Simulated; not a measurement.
# Li2CO3 (P6_3/mcm): equation of state

How stiff is Li2CO3 in PBE, and what volume does it want? The cell is scaled to several volumes.

Program: an electronic-structure code. These are calculated values, not measurements. Logs are shortened: lines on timing, memory, paths and dates and some standing lists are left out, and cuts for length are marked.

## Step 1: The structure

The structure is hexagonal, space group P6_3/mcm (No. 193). Conventional cell: a = 4.653 Å, b = 4.653 Å, c = 5.383 Å, α = 90.00°, β = 90.00°, γ = 120.00°. O (site symmetry m2m) is surrounded by 1 C at 1.30 Å. Around C (site symmetry -62m) lie 3 O at 1.30 Å. Around Li (site symmetry 32) lie 6 O at 2.16 Å.

The cell comes from a database or a generator and needn't be the stable form of this composition.

## Step 2: Single point, PBE, 7.91 Å³/atom (volume scaled by 0.94)

The input, input.yaml:

```yaml
crystal:
  lattice:
    - [4.5584512921, 0.0, 0.0]
    - [-2.279225646, 3.9477346209, 0.0]
    - [0.0, 0.0, 5.2730444318]
  atoms:
    - { symbol: O, position: [0.719909, 0.0, 0.75] }
    - { symbol: O, position: [0.280091, 0.0, 0.25] }
    - { symbol: O, position: [0.280091, 0.280091, 0.75] }
    - { symbol: O, position: [0.719909, 0.719909, 0.25] }
    - { symbol: O, position: [0.0, 0.719909, 0.75] }
    - { symbol: O, position: [0.0, 0.280091, 0.25] }
    - { symbol: C, position: [0.0, 0.0, 0.25] }
    - { symbol: C, position: [0.0, 0.0, 0.75] }
    - { symbol: Li, position: [0.3333333333, 0.6666666667, 0.0] }
    - { symbol: Li, position: [0.6666666667, 0.3333333333, 0.0] }
    - { symbol: Li, position: [0.3333333333, 0.6666666667, 0.5] }
    - { symbol: Li, position: [0.6666666667, 0.3333333333, 0.5] }
hamiltonian:
  xc: pbe
  pseudopotentials: { kind: paw }
kpoints:
  mp_grid: { grid: [7, 7, 5] }
scf:
  occupations: { method: fermi_dirac, width: 0.05 }
output:
  forces: true
  stress: true
  eigenvalues: true
  write_density: true
  write_potential: true
  elf: true
  volumetric_format: npy
```

Potentials or basis: built-in PAW.

Launch:

```bash
dft run input.yaml --threads 4 --pin off --max-ram 10240MiB --backend cpu --events-out ev --progress --plain --runs-dir out
```

What it wrote:

```text
Warning: RAYON_NUM_THREADS=4 ignored (pool sized by the plan → 4); use --threads N
Engine: dft, aarch64-unknown-linux-gnu
Pseudopotentials: kind: paw
Pseudopotential: O, paw, valence charge 6, recommended cutoff 420 eV (normal), O.paw
Pseudopotential: C, paw, valence charge 4, recommended cutoff 420 eV (normal), C.paw
Pseudopotential: Li, paw, valence charge 3, recommended cutoff 420 eV (normal), Li.paw
Functional definition: PBE
  parameter kappa = 0.804
  parameter beta = 0.06672455060314922
  exchange = pbe_x(kappa = kappa, mu = beta*pi^2/3)
  correlation = pbe_c(beta = beta)
Crystal: 12 atoms, lattice volume = 94.891 Å³
Basis set: ecut = 420 eV, 1859 PW (Γ), exchange–correlation on 64×64×72 points (8 copies of the dense FFT grid, shifted against one another)
Bands: 40, of which v1, the nominal top of the filled ones, is band 28 counted from 1 (27 counted from 0)
Symmetry: 24 space group operations
Space group: P63/mcm (ITA 193), of the structure as read, at distance tolerance 4.6e-5 Å
k-points: 24 of 245
Non-local potential: O, projectors of the file, l = 0: 2, l = 1: 2, l = 2: 1
Non-local potential: C, projectors of the file, l = 0: 2, l = 1: 2, l = 2: 1
Non-local potential: Li, projectors of the file, l = 0: 3, l = 1: 2, l = 2: 1
PAW form: soft (Blöchl's): semilocal exchange-correlation on the pseudo side does not see the compensation charge
PAW one-centre angular grid: O, 110 points (default); XC on 64 Gauss nodes
PAW one-centre angular grid: C, 110 points (default); XC on 64 Gauss nodes
PAW one-centre angular grid: Li, 110 points (default); XC on 64 Gauss nodes
Initial density: superposition of atomic densities (neutral atoms: chi_scale 0, normalization atom), corrected by the library's trained network
Initial wavefunctions: pseudopotential atomic-orbital guess
Functional: x = pbe(κ = 0.804, μ = 0.2195149727645171), c = pbe(β = 0.06672455060314922)
SCF iter   1: F=—  HF=-4732.352815 eV  |F-HF|=—  |Δ(HF+E_count)|=         —  Δρ=2.26e-3  dr2=5.83e-3  ethr=1.77e-3  ⟨swp⟩=6.2  Hψ=4297  notcnv=0  defer=23
preconditioner: auto → Resta (q_TF=auto, 2.499 Å⁻¹)  ε∞=3.1  [insulator: Δε(μ)=3.954 eV  Ē_g=18.299 eV  σ=0.050 eV  W_gap=1.00  n_scr=22 (ndim 8)  ℏωp=26.4 eV  f_vac=0.000  D(μ)=0.00/eV (n_scr^D=0)  ε∞_Penn≈3.1]
SCF iter   2: F=—  HF=-4732.352749 eV  |F-HF|=—  |Δ(HF+E_count)|=   6.61e-5  Δρ=1.19e-3  dr2=1.12e-3  ethr=1.04e-5  ⟨swp⟩=2.1  Hψ=1499  notcnv=0  defer=80
SCF iter   3: F=—  HF=-4732.353524 eV  |F-HF|=—  |Δ(HF+E_count)|=   7.76e-4  Δρ=2.81e-4  dr2=4.85e-5  ethr=2.00e-6  ⟨swp⟩=2.0  Hψ=1275  notcnv=0  defer=80
SCF iter   4: F=—  HF=-4732.353470 eV  |F-HF|=—  |Δ(HF+E_count)|=   5.40e-5  Δρ=5.24e-5  dr2=4.33e-6  ethr=8.66e-8  ⟨swp⟩=2.6  Hψ=1520  notcnv=0  defer=80
SCF iter   5: F=—  HF=-4732.353472 eV  |F-HF|=—  |Δ(HF+E_count)|=   1.19e-6  Δρ=1.41e-5  dr2=1.26e-7  ethr=7.74e-9  ⟨swp⟩=2.1  Hψ=1330  notcnv=0  defer=80
SCF iter   6: F=-4732.353472 eV  HF=-4732.353472 eV  |F-HF|=4.19e-8  |Δ(HF+E_count)|=   1.49e-7  Δρ=9.27e-6  dr2=5.51e-8  ethr=1.79e-10  ⟨swp⟩=14.8  Hψ=6731  notcnv=0
SCF 1 converged in 6 iterations: F = -4732.353472 eV  dr2 = 5.51e-8
SCF converged after 6 iterations
Free energy (F): -4732.353472 eV
Harris-Foulkes:  -4732.353472 eV  (|F-HF|=4.19e-8)
Internal energy: -4732.353472 eV  (E = F + TS)
E sigma→0 (E₀):  -4732.353472 eV
Fermi energy:    6.943338 eV
--- Per-component energies (eV) ---
  E_band       = -460.224409
  E_kinetic    = 1337.901494
  E_local      = -2893.546463  (includes V_loc(G=0)·N_el)
  E_nonlocal   = 212.216306
  E_hartree    = 955.003337
  E_xc         = -584.830232
  E_vxc        = -743.341737  (∫ρ·V_xc dr)
  E_paw        = -1235.228320  (= ΣΔE_a)
  E_vpaw       = -283.485270  (= ΣTr[D̂ρ^β])
  E_aug_tail   = 0.015005  (compensation charges beyond the density's cutoff)
  E_ewald      = -2523.884599
  E_smearing   = -0.000000  (= −TS)
  E_closure    = 0.000000  (closes the sum)
  Σ components = -4732.353472   (vs F -4732.353472, Δ=0.00e0)
--- Forces (eV/Å), atoms counted from 1 ---
  atom   1  O     -1.34420270     0.00000000     0.00000000
  atom   2  O      1.34420270    -0.00000000     0.00000000
  atom   3  O      0.67210135     1.16411369     0.00000000
  atom   4  O     -0.67210135    -1.16411369     0.00000000
  atom   5  O      0.67210135    -1.16411369     0.00000000
  atom   6  O     -0.67210135     1.16411369     0.00000000
  atom   7  C     -0.00000000     0.00000000     0.00000000
  atom   8  C      0.00000000    -0.00000000     0.00000000
  atom   9  Li     0.00000000     0.00000000     0.00000000
  atom  10  Li    -0.00000000    -0.00000000     0.00000000
  atom  11  Li     0.00000000    -0.00000000     0.00000000
  atom  12  Li     0.00000000     0.00000000     0.00000000
  max |Σ_I F_I| component: 2.06e-16 eV/Å
--- Stress (GPa, compression-positive) ---
       12.723886      -0.000000       0.000000
       -0.000000      12.723886       0.000000
        0.000000       0.000000       3.603517
  P = ⅓ Tr σ = 9.6838 GPa (96.838 kbar)
--- Band table (eV; the first three rows and the last of 24) ---
  k-point 0: bands = ["-38.6445", "-38.6082", "-38.5927", "-38.5630", "-17.7099", "-17.0683", "-14.0828", "-14.0828", "-13.8023", "-13.8023", "-3.8536", "-3.4488", "-3.0499", "-1.9467", "-1.9467", "-1.3233", "-1.3233", "0.5793", "2.3542", "2.3542", "3.2482", "3.2482", "3.3445", "3.3522", "3.4124", "3.4124", "3.5610", "3.5610", "8.8763", "11.5043", "11.6669", "14.5124", "15.6605", "15.6605", "15.7869", "15.7869", "17.4461", "17.4461", "17.5432", "18.0948"]
  k-point 1: bands = ["-38.6411", "-38.6117", "-38.5899", "-38.5658", "-17.6540", "-17.1356", "-14.0566", "-14.0566", "-13.8297", "-13.8297", "-3.8183", "-3.4919", "-2.7614", "-1.9028", "-1.9028", "-1.3999", "-1.3999", "0.1372", "2.4140", "2.4140", "3.0089", "3.0089", "3.3457", "3.3524", "3.6145", "3.6145", "3.6324", "3.6324", "9.0885", "11.2679", "12.0340", "14.4280", "15.5912", "15.5912", "15.6062", "15.6062", "17.6003", "17.6003", "17.8851", "18.0731"]
  k-point 2: bands = ["-38.6320", "-38.6208", "-38.5824", "-38.5733", "-17.5026", "-17.3051", "-13.9874", "-13.9874", "-13.9008", "-13.9008", "-3.7222", "-3.5979", "-1.9708", "-1.7731", "-1.7731", "-1.5817", "-1.5817", "-0.8837", "2.5617", "2.5617", "2.7585", "2.7585", "3.3491", "3.3519", "3.7292", "3.7292", "3.7722", "3.7722", "9.6751", "10.4904", "13.0781", "14.0019", "15.4040", "15.4040", "15.4434", "15.4434", "17.9539", "17.9539", "18.1961", "18.4431"]
  k-point 23: bands = ["-38.6117", "-38.6025", "-38.6013", "-38.5925", "-17.3657", "-17.1626", "-14.1966", "-14.1409", "-14.0883", "-14.0329", "-2.9336", "-2.7930", "-1.8006", "-1.6657", "-1.5860", "-1.4136", "-1.3727", "-0.7241", "1.7065", "1.8922", "1.9346", "2.1278", "2.7883", "2.9476", "3.2221", "3.2918", "4.5999", "4.7399", "9.8030", "10.4212", "13.9050", "15.2168", "15.3665", "15.4727", "15.8751", "16.0229", "17.3106", "17.5413", "17.6898", "17.9062"]
```

Wall time 3.4 s (4 threads of Arm Neoverse N1, shared host); peak memory 0.43 GiB.

What came out:

* Free energy: -4732.3535 eV
* Pressure: 9.7 GPa
* Largest force: 1.344 eV/Å
* Band gap on the k mesh: 3.98 eV, indirect (least direct gap 4.45 eV)

Caveat: odd divisions of the mesh miss points on the zone boundary, where band edges often lie, so the gap on the mesh can be too wide; the pressure holds a Pulay correction of +0.8 GPa for the finite cutoff; forces of over 1 eV/Å show positions far from the minimum, so gaps and moduli don't describe the material at rest.

## Step 3: Single point, PBE, 8.08 Å³/atom (volume scaled by 0.96)

input.yaml, as its differences from that of step 2:

```diff
@@ -2,5 +2,5 @@
   lattice:
-    - [4.5584512921, 0.0, 0.0]
-    - [-2.279225646, 3.9477346209, 0.0]
-    - [0.0, 0.0, 5.2730444318]
+    - [4.5905541195, 0.0, 0.0]
+    - [-2.2952770597, 3.9755364849, 0.0]
+    - [0.0, 0.0, 5.310179771]
   atoms:
@@ -29,5 +29 @@
   eigenvalues: true
-  write_density: true
-  write_potential: true
-  elf: true
-  volumetric_format: npy
```

Potentials or basis: built-in PAW.

Launch:

```bash
dft run input.yaml --threads 4 --pin off --max-ram 10240MiB --backend cpu --events-out ev --progress --plain --runs-dir out
```

Wall time 2.4 s (4 threads of Arm Neoverse N1, shared host); peak memory 0.43 GiB.

It converged, with:

* Free energy: -4732.4506 eV
* Pressure: 5.8 GPa
* Largest force: 0.796 eV/Å
* Band gap on the k mesh: 3.93 eV, indirect (least direct gap 4.40 eV)

Caveat: odd divisions of the mesh miss points on the zone boundary, where band edges often lie, so the gap on the mesh can be too wide; the pressure holds a Pulay correction of +0.8 GPa for the finite cutoff.

## Step 4: Single point, PBE, 8.24 Å³/atom (volume scaled by 0.98)

input.yaml, as its differences from that of step 3:

```diff
@@ -2,5 +2,5 @@
   lattice:
-    - [4.5905541195, 0.0, 0.0]
-    - [-2.2952770597, 3.9755364849, 0.0]
-    - [0.0, 0.0, 5.310179771]
+    - [4.6222141139, 0.0, 0.0]
+    - [-2.3111070569, 4.0029548443, 0.0]
+    - [0.0, 0.0, 5.3468028577]
   atoms:
```

Launch:

```bash
dft run input.yaml --threads 4 --pin off --max-ram 10240MiB --backend cpu --events-out ev --progress --plain --runs-dir out
```

Run time: 2.6 s. Hardware: 4 threads of Arm Neoverse N1, shared host; peak memory 0.43 GiB.

Results (log left out):

```yaml
Free_energy: -4732.5001 eV
Pressure: 2.2 GPa
Largest_force: 0.285 eV/Å
Band_gap_on_the_k_mesh: 3.89 eV, indirect (least direct gap 4.35 eV)
```

Caveat: odd divisions of the mesh miss points on the zone boundary, where band edges often lie, so the gap on the mesh can be too wide; the pressure holds a Pulay correction of +0.8 GPa for the finite cutoff.

## Step 5: Single point, PBE, 8.41 Å³/atom

input.yaml, as its differences from that of step 4:

```diff
@@ -2,5 +2,5 @@
   lattice:
-    - [4.6222141139, 0.0, 0.0]
-    - [-2.3111070569, 4.0029548443, 0.0]
-    - [0.0, 0.0, 5.3468028577]
+    - [4.6534462377, 0.0, 0.0]
+    - [-2.3267231188, 4.030002657, 0.0]
+    - [0.0, 0.0, 5.382931]
   atoms:
@@ -29 +29,5 @@
   eigenvalues: true
+  write_density: true
+  write_potential: true
+  elf: true
+  volumetric_format: npy
```

Launch:

```bash
dft run input.yaml --threads 4 --pin off --max-ram 10240MiB --backend cpu --events-out ev --progress --plain --runs-dir out
```

It took 3.6 s on 4 threads of Arm Neoverse N1, shared host; peak memory 0.44 GiB.

It converged, with:

| Item | Value |
| --- | --- |
| Free energy | -4732.5075 eV |
| Pressure | -1.0 GPa |
| Largest force | 0.190 eV/Å |
| Band gap on the k mesh | 3.84 eV, indirect (least direct gap 4.31 eV) |

Caveat: odd divisions of the mesh miss points on the zone boundary, where band edges often lie, so the gap on the mesh can be too wide; the pressure holds a Pulay correction of +0.8 GPa for the finite cutoff.

## Step 6: Single point, PBE, 8.58 Å³/atom (volume scaled by 1.02)

input.yaml, as its differences from that of step 5:

```diff
@@ -2,5 +2,5 @@
   lattice:
-    - [4.6534462377, 0.0, 0.0]
-    - [-2.3267231188, 4.030002657, 0.0]
-    - [0.0, 0.0, 5.382931]
+    - [4.6842646606, 0.0, 0.0]
+    - [-2.3421323302, 4.0566921941, 0.0]
+    - [0.0, 0.0, 5.4185805886]
   atoms:
@@ -29,5 +29 @@
   eigenvalues: true
-  write_density: true
-  write_potential: true
-  elf: true
-  volumetric_format: npy
```

Potentials or basis: built-in PAW.

Launch:

```bash
dft run input.yaml --threads 4 --pin off --max-ram 10240MiB --backend cpu --events-out ev --progress --plain --runs-dir out
```

Wall time 2.7 s (4 threads of Arm Neoverse N1, shared host); peak memory 0.43 GiB.

Results (log left out):

```
Free energy            : -4732.4759 eV
Pressure               : -3.9 GPa
Largest force          : 0.632 eV/Å
Band gap on the k mesh : 3.80 eV, indirect (least direct gap 4.26 eV)
```

Caveat: odd divisions of the mesh miss points on the zone boundary, where band edges often lie, so the gap on the mesh can be too wide; the pressure holds a Pulay correction of +0.7 GPa for the finite cutoff.

## Step 7: Single point, PBE, 8.75 Å³/atom (volume scaled by 1.04)

input.yaml, as its differences from that of step 6:

```diff
@@ -2,5 +2,5 @@
   lattice:
-    - [4.6842646606, 0.0, 0.0]
-    - [-2.3421323302, 4.0566921941, 0.0]
-    - [0.0, 0.0, 5.4185805886]
+    - [4.7146828159, 0.0, 0.0]
+    - [-2.3573414079, 4.0830350894, 0.0]
+    - [0.0, 0.0, 5.4537671628]
   atoms:
```

Launch:

```bash
dft run input.yaml --threads 4 --pin off --max-ram 10240MiB --backend cpu --events-out ev --progress --plain --runs-dir out
```

Run time: 2.8 s. Hardware: 4 threads of Arm Neoverse N1, shared host; peak memory 0.44 GiB.

Results (log left out):

```
Free energy            : -4732.4101 eV
Pressure               : -6.5 GPa
Largest force          : 1.044 eV/Å
Band gap on the k mesh : 3.75 eV, indirect (least direct gap 4.21 eV)
```

Caveat: odd divisions of the mesh miss points on the zone boundary, where band edges often lie, so the gap on the mesh can be too wide; the pressure holds a Pulay correction of +0.7 GPa for the finite cutoff; forces of over 1 eV/Å show positions far from the minimum, so gaps and moduli don't describe the material at rest.

## Step 8: Single point, PBE, 8.92 Å³/atom (volume scaled by 1.06)

input.yaml, as its differences from that of step 7:

```diff
@@ -2,5 +2,5 @@
   lattice:
-    - [4.7146828159, 0.0, 0.0]
-    - [-2.3573414079, 4.0830350894, 0.0]
-    - [0.0, 0.0, 5.4537671628]
+    - [4.7447134524, 0.0, 0.0]
+    - [-2.3723567262, 4.1090423835, 0.0]
+    - [0.0, 0.0, 5.4885054698]
   atoms:
```

Potentials or basis: built-in PAW.

Launch:

```bash
dft run input.yaml --threads 4 --pin off --max-ram 10240MiB --backend cpu --events-out ev --progress --plain --runs-dir out
```

What it wrote:

```text
Warning: RAYON_NUM_THREADS=4 ignored (pool sized by the plan → 4); use --threads N
[... 4 set-up lines as earlier in the session ...]
[... 70 lines left out ...]
        0.000000       0.000000      -2.479557
  P = ⅓ Tr σ = -8.9247 GPa (-89.247 kbar)
--- Band table (eV; the first three rows and the last of 24) ---
  k-point 0: bands = ["-40.0598", "-40.0373", "-40.0273", "-40.0082", "-17.8562", "-17.3460", "-14.6528", "-14.6528", "-14.4442", "-14.4442", "-4.7841", "-4.4071", "-3.3027", "-2.5875", "-2.5875", "-2.1131", "-2.1131", "-0.1593", "1.5160", "1.5160", "2.2578", "2.2578", "2.3195", "2.3674", "2.3674", "2.3792", "2.4780", "2.4780", "7.3918", "9.4360", "9.7837", "12.2085", "13.7418", "13.7418", "14.1442", "14.1442"]
  k-point 1: bands = ["-40.0577", "-40.0395", "-40.0255", "-40.0100", "-17.8110", "-17.3986", "-14.6332", "-14.6332", "-14.4644", "-14.4644", "-4.7510", "-4.4471", "-3.0536", "-2.5536", "-2.5536", "-2.1704", "-2.1704", "-0.5417", "1.5558", "1.5558", "2.0375", "2.0375", "2.3255", "2.3737", "2.5302", "2.5302", "2.5655", "2.5655", "7.5766", "9.4545", "9.8664", "12.0734", "13.7098", "13.7098", "13.9661", "13.9661"]
  k-point 2: bands = ["-40.0521", "-40.0451", "-40.0207", "-40.0148", "-17.6894", "-17.5321", "-14.5816", "-14.5816", "-14.5171", "-14.5171", "-4.6618", "-4.5461", "-2.4535", "-2.4535", "-2.3687", "-2.3076", "-2.3076", "-1.4254", "1.6618", "1.6618", "1.8204", "1.8204", "2.3410", "2.3597", "2.6395", "2.6395", "2.6827", "2.6827", "8.0878", "8.7935", "10.7447", "11.5885", "13.6605", "13.6605", "13.7228", "13.7228"]
  k-point 23: bands = ["-40.0392", "-40.0335", "-40.0327", "-40.0271", "-17.5701", "-17.4110", "-14.7508", "-14.7055", "-14.6671", "-14.6231", "-4.0304", "-3.9244", "-2.3697", "-2.3029", "-2.2363", "-2.1668", "-2.1126", "-1.2796", "0.8920", "1.0396", "1.0937", "1.2482", "1.8597", "1.9824", "2.2306", "2.2854", "3.4296", "3.5467", "8.2351", "8.7598", "11.8875", "13.0024", "13.2487", "13.2860", "13.7352", "13.8003"]
```

Wall time 2.7 s (4 threads of Arm Neoverse N1, shared host); peak memory 0.44 GiB.

What came out:

| Property | Result |
| --- | --- |
| Free energy | -4732.3122 eV |
| Pressure | -8.9 GPa |
| Largest force | 1.428 eV/Å |
| Band gap on the k mesh | 3.71 eV, indirect (least direct gap 4.17 eV) |

Caveat: odd divisions of the mesh miss points on the zone boundary, where band edges often lie, so the gap on the mesh can be too wide; the pressure holds a Pulay correction of +0.7 GPa for the finite cutoff; forces of over 1 eV/Å show positions far from the minimum, so gaps and moduli don't describe the material at rest.

## Step 9: Equation of state, PBE

Potentials or basis: built-in PAW.

This step only gathers the single runs of the series.

What came out:

```
Equilibrium volume                        : 8.36 Å³/atom
Bulk modulus at fixed shape and positions : 157 GPa
Pressure derivative of the bulk modulus   : 4.0
```

Energy against volume, from the lowest point:
```tsv
volume (Å³/atom)	energy (meV/atom)
7.908	12.83
8.076	4.74
8.244	0.61
8.412	0.00
8.581	2.63
8.749	8.11
8.917	16.27
```

Caveat: the cell was scaled at fixed shape and fractional positions, which overstates the stiffness of a crystal with free parameters, most of all of layers and chains.
